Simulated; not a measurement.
## Structure optimisation: scandium, hcp

The calculation used DFT, BLYP, plane waves (420 eV) with PAW, scalar-relativistic. The PAW files were generated under PBE, with cores re-solved for the functional.

k-point mesh 11×11×6, Fermi-Dirac smearing 0.05 eV, starting moments 1.00 ×2 μB. Cell and atoms relax.

Starting structure:

```yaml
crystal:
  lattice:
    - [3.3090008396, 0.0, 0.0]
    - [-1.6545004198, 2.8656787882, 0.0]
    - [0.0, 0.0, 5.2733]
  atoms:
    - { symbol: Sc, position: [0.3333333333, 0.6666666667, 0.25], spin: 1.0 }
    - { symbol: Sc, position: [0.6666666667, 0.3333333333, 0.75], spin: 1.0 }
hamiltonian:
  xc: blyp
  pseudopotentials:
    kind: paw
    paw:
      Sc: "pseudopotentials/Sc.paw"
basis:
  ecutwfc: 420
  fft_grid_basis: typed
kpoints:
  mp_grid: { grid: [11, 11, 6], shift: [0, 0, 0] }
magnetization:
  spin_polarized: true
scf:
  occupations: { method: fermi_dirac, width: 0.05 }
relax:
  max_steps: 60
  f_tol: 0.01
  cell: {}
```

Q: The pressure at the start is 0.0 GPa. By how much does the volume change?

A: From 25.00 to 24.97 Å³ per atom, -0.1 %. The final cell has a = 3.338 Å, c = 5.174 Å (c/a = 1.550).

Q: How much energy does the relaxation gain?

A: 2.8 meV per atom.

Path of the relaxation (the plane waves are chosen anew near the end, which can shift the energy a little):

```json
{"step": "0", "E − E(final) (meV/atom)": "2.84", "V (Å³/atom)": "25.002", "P (GPa)": "0.01", "max force (eV/Å)": "0.000"}
{"step": "1", "E − E(final) (meV/atom)": "0.12", "V (Å³/atom)": "25.008", "P (GPa)": "-0.04", "max force (eV/Å)": "0.000"}
{"step": "2", "E − E(final) (meV/atom)": "0.00", "V (Å³/atom)": "24.968", "P (GPa)": "0.04", "max force (eV/Å)": "0.000"}
{"step": "3", "E − E(final) (meV/atom)": "0.00", "V (Å³/atom)": "24.968", "P (GPa)": "0.04", "max force (eV/Å)": "0.000"}
```

Q: Which magnetic state does it end in?

A: non-magnetic.

The BLYP relaxation behind this (2 atoms in its input) took 7 s of wall time on 4 threads (processor not recorded). The program was a development build.
